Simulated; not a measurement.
**Co3Si: a relaxation**

Aim: relax the cell and atoms of Co3Si.

Method: DFT PBE, scalar-relativistic, plane waves, PAW.

## 1. The structure to begin with

The structure is hexagonal, space group P6_3/mmc (No. 194). The conventional cell has a = 4.976 Å, b = 4.976 Å, c = 3.973 Å, α = 90.00°, β = 90.00°, γ = 120.00°. Around Co (site symmetry mm2) lie 4 Si at 2.45 to 2.49 Å and 8 Co at 2.46 to 2.50 Å. Around Si (site symmetry -6m2) lie 12 Co at 2.45 to 2.49 Å.

Structure file:

```cif
data_structure
_symmetry_space_group_name_H-M 'P6_3/mmc'
_symmetry_Int_Tables_number 194
_cell_length_a 4.9765
_cell_length_b 4.9765
_cell_length_c 3.9728
_cell_angle_alpha 90.000
_cell_angle_beta 90.000
_cell_angle_gamma 120.000
_cell_volume 85.21
loop_
_atom_site_label
_atom_site_type_symbol
_atom_site_symmetry_multiplicity
_atom_site_Wyckoff_symbol
_atom_site_fract_x
_atom_site_fract_y
_atom_site_fract_z
_atom_site_occupancy
Co1 Co 6 h 0.16747 0.33494 0.75000 1
Si1 Si 2 c 0.66667 0.33333 0.75000 1
```

The structure comes from the Materials Project (structure only).

(A quick probe on a coarse mesh, which set the mesh and smearing, is not shown.)

## 3. The relaxation

File input.yaml:

```yaml
crystal:
  lattice:
    - [4.976470242, 0.0, 0.0]
    - [-2.488235121, 4.3097496507, 0.0]
    - [0.0, 0.0, 3.972794]
  atoms:
    - { symbol: Co, position: [0.167472, 0.334944, 0.75], spin: 1.14 }
    - { symbol: Co, position: [0.665056, 0.832528, 0.75], spin: 1.14 }
    - { symbol: Co, position: [0.167472, 0.832528, 0.75], spin: 1.14 }
    - { symbol: Co, position: [0.832528, 0.665056, 0.25], spin: 1.14 }
    - { symbol: Co, position: [0.334944, 0.167472, 0.25], spin: 1.14 }
    - { symbol: Co, position: [0.832528, 0.167472, 0.25], spin: 1.14 }
    - { symbol: Si, position: [0.66666667, 0.33333333, 0.75] }
    - { symbol: Si, position: [0.33333333, 0.66666667, 0.25] }
basis:
  ecutwfc: 420
kpoints:
  mp_grid: { grid: [12, 12, 10] }
hamiltonian:
  xc: pbe
scf:
  occupations: { method: gaussian, width: 0.1 }
output:
  forces: true
  stress: true
  eigenvalues: true
  populations: true
  write_density: true
  write_potential: true
  elf: true
  volumetric_format: npy
magnetization:
  spin_polarized: true
relax:
  adjacent_minimum: "off"
  f_tol: 0.005
  max_steps: 80
  cell: { stress_tol: 0.05 }
```

Run with:

```
$ dft run input.yaml --threads 2 --pin off --max-ram 5120MiB --backend cpu --events-out ev --progress --plain --runs-dir out
```

**Question.** What will these runs give? Wanted: relaxed cell; volume; formation energy; total moment; gap on the mesh.

**Answer**, as computed:

```
                                                               quantity                                                                       value
                                                           relaxed cell  a = 4.981 Å, b = 4.981 Å, c = 3.983 Å, α = 90.00°, β = 90.00°, γ = 120.00°
                                                   space group (0.01 Å)                                                          P6_3/mmc (No. 194)
                                                                 volume                                                               10.70 Å³/atom
formation energy (elements from runs with the same settings, not shown)                                                               -0.26 eV/atom
                                                           total moment                                                                5.83 μB/cell
                                                        gap on the mesh                                                                none (metal)
```

In words: Relaxation left the volume within 0.5 % of the start.

Wall time of the runs with 8 atoms in the input: PBE single point, 4.8 s; PBE cell relaxation, 96 s. They ran on 2 threads of AMD EPYC 9R45 (Zen 5). This isn't a like-for-like benchmark. The hosts were shared with other jobs. The program was a development build.
